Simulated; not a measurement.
A 4-atom cell of HBr started from a crystallographic database with hydrogen sites as listed, relaxed with r2SCAN+rVV10: 6 runs, each a calculation of independent-particle optics. Space group Cmc2_1 (No. 36), orthorhombic; conventional cell a = 6.113 Å, b = 5.226 Å, c = 5.383 Å, 21.49 Å³ an atom. H is surrounded by 1 Br at 1.45 Å; Br is surrounded by 1 H at 1.45 Å. The values are computed, spin-unpolarised, and not measurements.

```
CELL_PARAMETERS angstrom
3.05628 -2.61301 0.00000
3.05628 2.61301 0.00000
0.00000 0.00000 5.38278
ATOMIC_POSITIONS crystal
H 0.94010 0.05990 0.18434
H 0.05990 0.94010 0.68434
Br 0.74271 0.25729 0.99466
Br 0.25729 0.74271 0.49466
```

On meshes this coarse, single peaks can be features of the mesh. No local fields, no excitons; the zone sum runs over the cells of the mesh, and ε∞ includes the bands left out of the spectrum. Up to four peaks are listed, those above 15 % of the tallest and inside the complete range; the four can differ from row to row. Rows marked drawn have settings drawn at random (some not listed).

```json
{"functional": "PBE", "k mesh": "6×6×4", "broadening (eV)": "0.1", "scissors (eV)": "0.00", "range (eV)": "0–19", "settings": "chosen", "direct gap on the mesh before scissors (eV)": "4.61", "ε∞ xx": "2.71", "ε∞ yy": "3.56", "ε∞ zz": "3.60", "complete up to (eV)": "19.0", "tallest peaks of mean ε₂ (eV)": "6.20 6.50 8.90 9.55"}
{"functional": "r2SCAN", "k mesh": "6×6×4", "broadening (eV)": "0.1", "scissors (eV)": "0.00", "range (eV)": "0–19", "settings": "chosen", "direct gap on the mesh before scissors (eV)": "5.24", "ε∞ xx": "2.57", "ε∞ yy": "3.31", "ε∞ zz": "3.34", "complete up to (eV)": "19.0", "tallest peaks of mean ε₂ (eV)": "6.75 7.05 9.55 10.20"}
{"functional": "PBE", "k mesh": "6×6×4", "broadening (eV)": "0.05", "scissors (eV)": "0.30", "range (eV)": "0–6", "settings": "drawn", "direct gap on the mesh before scissors (eV)": "4.61", "ε∞ xx": "2.67", "ε∞ yy": "3.47", "ε∞ zz": "3.51", "complete up to (eV)": "6.0", "tallest peaks of mean ε₂ (eV)": "none"}
{"functional": "LDA", "k mesh": "6×6×4", "broadening (eV)": "0.03", "scissors (eV)": "0.00", "range (eV)": "0.5–15", "settings": "drawn", "direct gap on the mesh before scissors (eV)": "4.22", "ε∞ xx": "2.84", "ε∞ yy": "3.70", "ε∞ zz": "3.74", "complete up to (eV)": "15.0", "tallest peaks of mean ε₂ (eV)": "6.10 6.40 8.70 9.30"}
{"functional": "r2SCAN", "k mesh": "4×4×4", "broadening (eV)": "0.05", "scissors (eV)": "2.50", "range (eV)": "0–15", "settings": "drawn", "direct gap on the mesh before scissors (eV)": "5.24", "ε∞ xx": "2.28", "ε∞ yy": "2.81", "ε∞ zz": "2.83", "complete up to (eV)": "15.0", "tallest peaks of mean ε₂ (eV)": "9.20 12.10 12.70 13.40"}
```

Q: Estimate from these rows what the further settings give.
```csv
functional,k mesh,broadening (eV),scissors (eV),range (eV),settings
PBE,6×6×4,0.1,1.31 (to HSE06),0–19,chosen
```

A:
```csv
functional,k mesh,broadening (eV),scissors (eV),range (eV),settings,direct gap on the mesh before scissors (eV),ε∞ xx,ε∞ yy,ε∞ zz,complete up to (eV),tallest peaks of mean ε₂ (eV)
PBE,6×6×4,0.1,1.31 (to HSE06),0–19,chosen,4.61,2.52,3.21,3.24,19.0,7.50 7.80 10.25 10.85
```

The runs are scalar-relativistic, without spin-orbit coupling.

Run times: 6 timed runs behind this (inputs of 4 atoms) took 7.3 to 26 s of wall time each (median 17 s), on 4 threads of Arm Neoverse V2. Launch command: `dft run input.yaml --threads 4 --pin off --max-ram 3686MiB --backend cpu --events-out ev --progress --plain --runs-dir out`. The hosts were shared, so the times are rough. The program was a development build.
